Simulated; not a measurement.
**CsCl: a single-point run**

Wanted: a converged single-point run for CsCl, and a check of what comes out. The structure is shown as the input types it.

Computed with an electronic-structure code (density functional or hybrid calculation with the settings of its input, plane waves (as first typed), unless a step's input says otherwise).

1 further run of the same task is left out (it didn't finish).

### Step 1. Starting point

The structure is cubic, space group Fm-3m (No. 225). The conventional cell has a = 7.004 Å, b = 7.004 Å, c = 7.004 Å, α = 90.00°, β = 90.00°, γ = 90.00°. Cs (site symmetry m-3m) has 6 Cl at 3.50 Å as nearest neighbours. Around Cl (site symmetry m-3m) lie 6 Cs at 3.50 Å.

Structure file:

```cif
data_structure
_symmetry_space_group_name_H-M 'Fm-3m'
_symmetry_Int_Tables_number 225
_cell_length_a 7.0042
_cell_length_b 7.0042
_cell_length_c 7.0042
_cell_angle_alpha 90.000
_cell_angle_beta 90.000
_cell_angle_gamma 90.000
_cell_volume 343.62
loop_
_atom_site_label
_atom_site_type_symbol
_atom_site_symmetry_multiplicity
_atom_site_Wyckoff_symbol
_atom_site_fract_x
_atom_site_fract_y
_atom_site_fract_z
_atom_site_occupancy
Cs1 Cs 4 a 0.00000 0.00000 0.00000 1
Cl1 Cl 4 b 0.50000 0.00000 0.00000 1
```

### Step 2. Input and run

The input, input.yaml:

```yaml
crystal:
  lattice:
    - [0.0, 3.5020953324, 3.5020953324]
    - [3.5020953324, 0.0, 3.5020953324]
    - [3.5020953324, 3.5020953324, 0.0]
  atoms:
    - { symbol: Cs, position: [0.0, 0.0, 0.0] }
    - { symbol: Cl, position: [0.5, 0.5, 0.5] }
kpoints:
  mp_grid: { grid: [4, 4, 4] }
hamiltonian:
  xc: r2scan
scf:
  occupations: { method: methfessel_paxton, width: 1.5 }
  n_extra_bands: 4
output:
  forces: true
  stress: true
  eigenvalues: true
```

Run with:

```bash
$ dft run input.yaml --threads 4 --pin off --max-ram 5529MiB --backend cpu --events-out ev --progress --plain --runs-dir out
```

**Question.** How will this run end, and is anything wrong with its input?

The run converged and reported no error, with warnings (smearing energy in gap). Its log warns: «on these k-points the computed levels leave a gap of 5.4791 eV at the electron count, 3.7 widths of the methfessel_paxton smearing (1.5000 eV) ...»

In the input, scf.occupations.method is methfessel_paxton; scf.occupations.width is 1.5. The width is far wider than usual, so occupations near the Fermi level are blurred and the entropy term grows.

To check: delete scf.occupations.width (the default then holds) and set scf.occupations.method to fixed.

Timing: of two timed runs behind this (inputs of 2 atoms), the shorter took 1.1 s of wall time and the longer 1.2 s, on 4 threads of Intel Xeon Platinum 8488C (Sapphire Rapids). Of these: r2SCAN single point, 1.2 s. The hosts were shared with other jobs. The program was a development build.
